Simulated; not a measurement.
**BaAlGeH: an axial (c/a) deformation path**

One table from this session's results is given with a row withheld; the runs are named, their logs left out.

Program: an electronic-structure code. Level of theory: DFT PBEsol, scalar-relativistic, plane waves, PAW. These are calculated values, not measurements.

## The system as given

The structure is trigonal, space group P3m1 (No. 156). Conventional cell: a = 4.345 Å, b = 4.345 Å, c = 5.216 Å, α = 90.00°, β = 90.00°, γ = 120.00°. Ba (site symmetry 3m) has 3 H at 2.60 Å in its first shell of neighbours. Al (site symmetry 3m) has 1 H at 1.73 Å in its first shell of neighbours. Ge (site symmetry 3m) has 3 Al at 2.55 Å in its first shell of neighbours. Around H (site symmetry 3m) lie 1 Al at 1.73 Å.

As a file:

```xyz
4
Lattice="4.3448 0.0000 0.0000 -2.1724 3.7627 0.0000 0.0000 0.0000 5.2161" Properties=species:S:1:pos:R:3 pbc="T T T"
Ba    0.0000    0.0000    0.0000
Al    2.1724    1.2542    2.8141
Ge    0.0000    2.5085    2.3738
H     2.1724    1.2542    4.5395
```

No relaxation comes first: the listed cell is the starting point.

The first run:

Input file input.yaml:

```yaml
crystal:
  lattice:
    - [4.3448392139, 0.0, 0.0]
    - [-2.172419607, 3.7627411346, 0.0]
    - [0.0, 0.0, 5.21606]
  atoms:
    - { symbol: Ba, position: [0.0, 0.0, 0.0] }
    - { symbol: Al, position: [0.6666666667, 0.3333333333, 0.5395] }
    - { symbol: Ge, position: [0.3333333333, 0.6666666667, 0.4551] }
    - { symbol: H, position: [0.6666666667, 0.3333333333, 0.8703] }
basis:
  ecutwfc: 420
kpoints:
  mp_grid: { grid: [12, 12, 6] }
hamiltonian:
  xc: pbesol
scf:
  occupations: { method: gaussian, width: 0.05 }
output:
  forces: true
  stress: true
  eigenvalues: true
```

Started as:

```
dft run input.yaml --threads 1 --pin off --max-ram 2560MiB --backend cpu --events-out ev --progress --plain --runs-dir out
```

Among the steps run: The undisturbed cell; At ρ = 0.850; ρ = 1.200; Point ρ = 0.920; Point ρ = 1.100; Point ρ = 0.960; ρ = 1.050; Point ρ = 0.800; ρ = 1.300.

One of the session's tables, all rows but one given; the rest of the session is left out.

It belongs to the step «The scan collected». The scan, with free energies counted from the undisturbed cell:

| ρ | ΔE (meV/atom) | pressure (GPa) | gap on the mesh (eV) |
| --- | --- | --- | --- |
| 0.800 | 171.1 | -1.4 | 0.24 |
| 0.850 | 90.0 | -1.7 | 0.49 |
| 0.920 | 23.1 | -1.7 | 0.67 |
| 0.960 | 5.3 | -1.5 | 0.72 |
| 1.000 | 0.0 | -1.2 | 0.77 |
| 1.050 | 8.8 | -0.6 | 0.72 |
| 1.100 | 32.5 | 0.1 | 0.62 |
| 1.200 | ? | ? | ? |
| 1.300 | 243.5 | 4.2 | 0.00 |

Estimate the missing values for ρ = 1.200.

Worked estimate for «ΔE (meV/atom)». A straight line through the neighbours (1.100, 32.5) and (1.300, 243.5) gives 32.5 + (243.5 − 32.5) × (1.200 − 1.100) / (1.300 − 1.100) = 138.0; a parabola fitted to 3 rows on both sides gives 114.8.

**Answer.** ΔE (meV/atom): 117.5; pressure (GPa): 2.0; gap on the mesh (eV): 0.33. In «ΔE (meV/atom)» the line misses by +20.5 and the parabola by -2.7.

Where the gap reads zero, the mesh chosen for the insulator is on the coarse side.

Run times: 9 of the runs behind this (PBEsol single point; inputs of 4 atoms) took 18 to 27 s of wall time each (median 21 s), on one thread of Arm Neoverse V1. The hosts were shared, and the program was a development build.
